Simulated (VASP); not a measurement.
Wanted: the native input for a VASP 6.6.1 run.

```
Task                   : single point
Functional             : PBE
Potentials or basis    : VASP PAW PBE potentials, release 64 (Al, Ga_d, N)
Cutoff                 : 520 eV
k mesh                 : 2 × 2 × 2, shifted
Occupations            : fermi-dirac, width 0.02 eV
Spin                   : no spin polarisation
Dipole correction      : no
Further INCAR settings : LREAL = Auto; ALGO = Fast; EDIFF = 1e-06; NBANDS = 66
```

The structure of AlGaN2 lies in POSCAR:

```
AlGaN2
1.0
    1.5874360000     -2.7495210000     -5.1448440000
    1.5874360000     -2.7495210000      5.1448440000
   -6.3497460000      0.0000000000      0.0000000000
Al Ga N
4 4 8
Direct
    0.5041474911      0.5217126496      0.0283218129
   -0.0089427724      1.0096410758      0.0128538231
    0.4941095568      0.5069204408      0.5193839337
    0.0057554515      1.0160210689      0.5204018920
    0.0801019920      0.5983052651      0.1960853399
    0.5891208552      0.0938508334      0.1785014464
    0.0697716705      0.5832057027      0.6807610555
    0.5834721870      0.0941494787      0.6831618188
    0.2771917003      0.4133511252      0.1825541590
    0.7937638867      0.9173108786      0.1909617615
    0.2731060379      0.4076885442      0.6945420853
    0.7798285352      0.9027718159      0.6810203701
    0.6862386949      0.3313134533      0.0131652371
    0.1734096421      0.8307430812      0.0112842596
    0.6885578177      0.3249569000      0.5153075020
    0.1923463601      0.8349038409      0.5216651107
```

The cell comes from a database or a generator and needn't be the stable form of this composition.

These files were run (other wordings do the same):

INCAR

```
SYSTEM = AlGaN2
PREC = Accurate ; ENCUT = 520
EDIFF = 1E-6 ; ISMEAR = -1
SIGMA = 0.02 ; LREAL = Auto
LASPH = .TRUE. ; NELM = 100
ALGO = Fast ; ISIF = 2
LWAVE = .FALSE. ; LCHARG = .TRUE.
GGA = PE ; LELF = .TRUE.
LVHAR = .TRUE. ; NBANDS = 66
```

KPOINTS

```
Automatic mesh
0
Gamma
  2 2 2
  0.5 0.5 0.5
```

Potentials or basis: VASP PAW PBE potentials, release 64 (Al, Ga_d, N).

Run with:

```console
$ cat potpaw_PBE.64/Al/POTCAR potpaw_PBE.64/Ga_d/POTCAR potpaw_PBE.64/N/POTCAR > POTCAR
$ mpirun -np 1 vasp_std > vasp.out
```

It gave:

The pressure is 0.1 GPa. The largest force is 1.573 eV/Å and the band gap on the k mesh is 4.42 eV.

Caveat: the k mesh is coarse (spacing up to 0.65 Å⁻¹), so the values aren't converged; forces of over 1 eV/Å show positions far from the minimum, so gaps and moduli don't describe the material at rest.

Wall time 94 s on 1 thread of AMD EPYC 9R45 96-Core Processor (Zen 5) (shared host), peak memory 0.3 GiB.
